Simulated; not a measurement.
# TiAl: ideal shear of a crystal plane

Theory: DFT PBEsol, scalar-relativistic, plane waves, PAW. The runs took a 420 eV cutoff, a Γ-centred 19×13×7 mesh and Gaussian smearing (0.15 eV). No spin polarisation. Energies are free energies at this smearing, counted from the undisturbed cell; pressure is positive in compression.

The starting cell (relaxed at this level; it needn't be the usual structure):

```
Ti Al
1.0
     0.00000    0.00000   -3.15647
    -3.15647    3.15647    0.00000
     6.31295    6.31295    0.00000
Ti Al
4 4
Direct
  0.00000 0.00000 0.37500
  0.00000 0.50000 0.62500
  0.00000 0.00000 0.87500
  0.00000 0.50000 0.12500
  0.50000 0.00000 0.12500
  0.50000 0.50000 0.37500
  0.50000 0.00000 0.62500
  0.50000 0.50000 0.87500
```

The cut lies on the cell's a–b face, a (1 1 0) plane (indices in the standard cell, whose axes needn't be the Cartesian ones shown) of area 14.09 Å², between layers 2.23 Å apart. Vector c is tilted by f times 1·a + 0·b (length 3.156 Å) with the atoms' Cartesian places fixed: one unrelaxed fault a cell. The traction is dγ/du, the slope of γ against the slip u in Å. Some rows repeat others by symmetry and weren't run.

| f | γ (mJ/m²) | traction (GPa) |
| --- | --- | --- |
| 0.0000 | 0 | 0.0 |
| 0.1000 | 189 | 11.8 |
| 0.2000 | 711 | 20.4 |
| 0.3000 | 1401 | 21.8 |
| 0.4000 | 2002 | 14.8 |
| 0.5000 | 2250 | 0.0 |
| 0.6000 | 2002 | -14.8 |
| 0.7000 | 1401 | -21.8 |
| 0.8000 | 711 | -20.4 |
| 0.9000 | 189 | -11.8 |

Problem. Read off the first barrier and the stress needed to climb it, and compare with Frenkel's sinusoid.

Solution. The first sampled maximum lies at f = 0.500, a slip of 1.58 Å, with γ ≈ 2250 mJ/m², which stands in for the unstable fault energy γ_us, and the steepest sampled slope before it is 21.8 GPa. A sinusoid γ = γ_us sin²(πu/λ) with its maximum there has λ = 3.16 Å and a largest slope πγ_us/λ = 22.4 GPa (1 mJ/m² per Å = 0.01 GPa).

Problem. Is there a metastable fault on this line?

Solution. Apart from points where γ returns to about zero, no local minimum shows among the samples, so at this sampling the line offers no fault for a dislocation to split on; a fault can still lie off the line.

The cut is rigid; relaxing the faces lowers these energies and usually the stresses.

In a metal these slopes depend on the k mesh and the smearing.

Cost: 6 runs of about 12 core-minutes in all, on Arm Neoverse V1 (shared hosts).